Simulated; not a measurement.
Runs of the program on TePd. It takes space group P6_3/mmc (No. 194, hexagonal). The conventional cell has a = 4.152 Å, b = 4.152 Å, c = 5.672 Å, α = 90.00°, β = 90.00°, γ = 120.00°. Te (site symmetry -6m2) is surrounded by 6 Pd at 2.79 Å. Pd (site symmetry -3m) is surrounded by 6 Te at 2.79 Å and 2 Pd at 2.84 Å.

```tsv
task	level	spin	cell	k mesh	cutoff (eV)	points for each segment of the path	gap on the mesh (eV)	pressure (GPa)	relaxed volume (Å³/atom)
band structure	PBEsol	SOC, no magnetisation	as given	5 × 5 × 4	420	14	none	(a)	-
relaxation of cell and atoms	RPBE	off	relaxed	7 × 7 × 5	420	-	none	0.0	22.67
band structure	revPBE	off	as given	7 × 7 × 5	420	14	none	6.5	-
band structure	r2SCAN	off	as given	7 × 7 × 5	500	14	none	3.1	-
band structure	BLYP	off	as given	7 × 7 × 5	420	14	none	(b)	-
relaxation of cell and atoms	BLYP	off	relaxed	7 × 7 × 5	420	-	-	0.0	23.78
relaxation of cell and atoms	revPBE	off	relaxed	7 × 7 × 5	420	-	none	0.0	(c)
band structure	RPBE	off	as given	7 × 7 × 5	420	14	none	7.2	-
```

Alike in all rows: potentials or basis built-in PAW; smearing fermi-dirac 0.05 eV.

Estimate the missing entries.

(a) -0.9; (b) 12.0; (c) 22.51.

Caveats: the PAW data sets come from PBE, with cores solved anew for the run's functional, which leaves a small shift of forces and pressure; spin-orbit coupling is left out, which moves the levels of the heavy elements (some runs); the plane-wave basis is chosen anew once the cell has moved, so the energies of steps on either side of that aren't comparable (some runs); the volume moved by +12 % from the deposited cell, more than functionals usually miss (some runs).

A k mesh can miss the band edges, and rows without SOC leave out spin-orbit coupling on Pd, Te.

A gap of «none» marks a metal or a gap under the smearing width.

Runs at the PBE level aren't shown here.

Cost: 8 timed runs behind this (inputs of 4 atoms) took 2.5 to 35 s of wall time each (median 3.7 s), on 2 threads of AMD EPYC 9R45 (Zen 5). Of these: RPBE band structure, 2.5 s; BLYP band structure, 2.6 s; revPBE cell relaxation, 3.7 s; revPBE band structure, 3.7 s; RPBE cell relaxation, 5.3 s; PBEsol band structure with spin-orbit coupling, 35 s. Each time covers all that its run computed. The hosts were shared, so the times are rough. The program was a development build.
